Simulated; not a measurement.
## TiCo$_{3}$ as a strained film

Computed with DFT PBE, scalar-relativistic, plane waves, PAW. Settings: 420 eV cutoff, 14×14×14 k-mesh, Gaussian smearing of 0.10 eV, collinear spin.

The relaxed crystal:

```
Ti Co
1.0
     3.60473    0.00000    0.00000
     0.00000    3.60473    0.00000
     0.00000    0.00000    3.60473
Ti Co
1 3
Cartesian
  0.0000 0.0000 0.0000
  0.0000 1.8024 1.8024
  1.8024 0.0000 1.8024
  1.8024 1.8024 0.0000
```

The a-b plane is strained alike in both directions, as on a substrate, while c and the atoms relax within the symmetry that the strain leaves. Stress is positive in compression; energies are free energies at the smearing used, per atom. In a metal the modulus and the response of c depend on the k mesh and the smearing, and in simple metals such as Al they can be off by tens of per cent.

| strain (%) | c (Å) | σ in plane (GPa) | ΔE (meV/atom) |
| --- | --- | --- | --- |
| -3.0 | 3.7425 | 7.71 | 16.70 |
| -2.0 | 3.6960 | 5.06 | 7.32 |
| -1.0 | 3.6510 | 2.47 | 1.81 |
| +0.0 | 3.6047 | 0.14 | 0.00 |
| +1.0 | 3.5615 | -2.05 | 1.50 |
| +2.0 | 3.5143 | -3.76 | 5.78 |
| +3.0 | 3.4631 | -4.99 | 12.19 |

Q: Get the biaxial modulus twice, from the stresses and from the energies of the innermost pair.

A: From stress: M = −Δσ/Δε = (2.47 − (-2.05)) / 0.020 = 226 GPa. Two in-plane directions each store σε/2, so the energy density is Mε²: M = (mean ΔE)/(V ε²) = 1.65 meV / (11.710 Å³ × 0.010²) × 0.16022 GPa Å³/meV = 226 GPa. The two agree.

Q: How well does Mε², with M from the stresses, predict the outermost points?

A: 14.9 meV predicted against 16.7 computed at -3.0 %; 14.9 meV predicted against 12.2 computed at +3.0 %. Compression costs more than stretching, the usual sign of bonds that stiffen as they shorten.

Q: How does c respond, and up to what thickness can a film with 1 % or 2 % misfit stay coherent on a thick substrate?

A: c answers with ε_c = −1.24 ε. In an isotropic solid that ratio is 2ν/(1 − ν), so ν = r/(2 + r) = 0.38. A film of thickness h stores Mε²h per area, 22.6 mJ/m² per nm at 1 %. The Matthews–Blakeslee balance for pure edge misfit dislocations, h = b/(8πf(1 + ν)) × (ln(h/b) + 1), with b taken as the in-plane vector a = 3.60 Å, solved by iteration, gives 3.3 nm at f = 1 % and 1.1 nm at 2 %. This is an isotropic estimate in which the moduli cancel; the real Burgers vector, glide system, anisotropy and slow kinetics can shift it by a factor of a few, mostly upward.

Cost: 7 runs of about 19 core-minutes in all, on AMD EPYC 9R45 (Zen 5) (shared hosts).